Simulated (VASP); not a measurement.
Crystal: ScAs.

```
As Sc
1.0
     0.00000    2.73200    2.73200
     2.73200    0.00000    2.73200
     2.73200    2.73200    0.00000
As Sc
1 1
Direct
  0.48742 0.50239 0.50138
  0.01640 0.99181 0.99242
```

The cell isn't the ideal one: atoms moved at random, drawn with an rms of 0.05 Å.

* Program: VASP 6.6.1
* Task: relaxation of the atoms
* Functional: vdW-DF-cx
* Potentials or basis: VASP PAW PBE potentials, release 64 (As, Sc_sv)
* Cutoff: 500 eV
* k mesh: 8 × 8 × 8
* Occupations: fermi-dirac, width 0.1 eV
* Spin: no spin polarisation

At the start: pressure -1.1 GPa; volume 20.39 Å³/atom.

Where does the relaxation end?

Over 3 steps the energy falls by 12.4 meV/atom; space group Fm-3m (No. 225, to 0.05 Å).

The path:
```csv
step,energy change (eV),largest force (eV/Å),pressure (GPa)
1,0.0000,0.5374,-1.13
2,-0.0201,0.2347,-1.39
3,-0.0247,0.0041,-1.45
```

Final structure:
```
As Sc
1.0
     0.00000    2.73200    2.73200
     2.73200    0.00000    2.73200
     2.73200    2.73200    0.00000
As Sc
1 1
Cartesian
  2.7159 2.7285 2.7290
  5.4474 2.7290 2.7296
```

Caveat: the PAW data sets were made with another functional, which shifts forces and pressure a little.

Time and hardware: the vdW-DF-cx relaxation behind this (2 atoms in its input) needed 4 min of wall time on one MPI rank of Intel Xeon Platinum 8559C (Emerald Rapids). The host was shared with other jobs, which can slow a run.
